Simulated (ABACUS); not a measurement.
Crystal: C.

```
C
1.0
     0.00000    1.78337    1.78337
     1.78337    0.00000    1.78337
     1.78337    1.78337    0.00000
C
2
Direct
  0.75000 0.75000 0.75000
  0.50000 0.50000 0.50000
```

This isn't the form of C at room conditions, which is graphite.

Base run:

```yaml
Program: ABACUS 3.10.1
Functional: MS2
Potentials_or_basis: SG15 ONCV 1.2 PBE
Cutoff: 1293 eV
Density_cutoff: 5170 eV
Basis: plane waves
k_mesh: 8 × 8 × 8
Occupations: fermi-dirac, width 0.05 eV
Spin: no spin polarisation
```

Its results: band gap on the k mesh 5.30 eV, indirect (least direct gap 7.31 eV); pressure 115.4 GPa.

Q: The run is repeated on the same cell with these changes: functional from MS2 to rPW86PBE; cutoff from 1293 eV to 1116 eV; density cutoff from 5170 eV to 4463 eV; k mesh from 8 × 8 × 8 to 10 × 10 × 10. What comes out?

A: Band gap on the k mesh 4.46 eV, indirect (least direct gap 5.70 eV); pressure 7.4 GPa.

Several settings changed at once, so the effect can't be laid on one alone.

Caveats: the potentials were made for another functional, which shifts forces and pressure; the pressure on the cell as given is tens of GPa (some runs).

A k mesh can miss the band edges.

Wall-clock times with 2 atoms in the input: rPW86PBE band structure, 2.8 s on 4 MPI ranks of Intel Xeon Platinum 8488C (Sapphire Rapids); MS2 band structure, 6.9 s on 4 MPI ranks of Intel Xeon 6975P-C (Granite Rapids). The times give a sense of scale, and aren't a controlled comparison. The hosts were shared with other jobs.
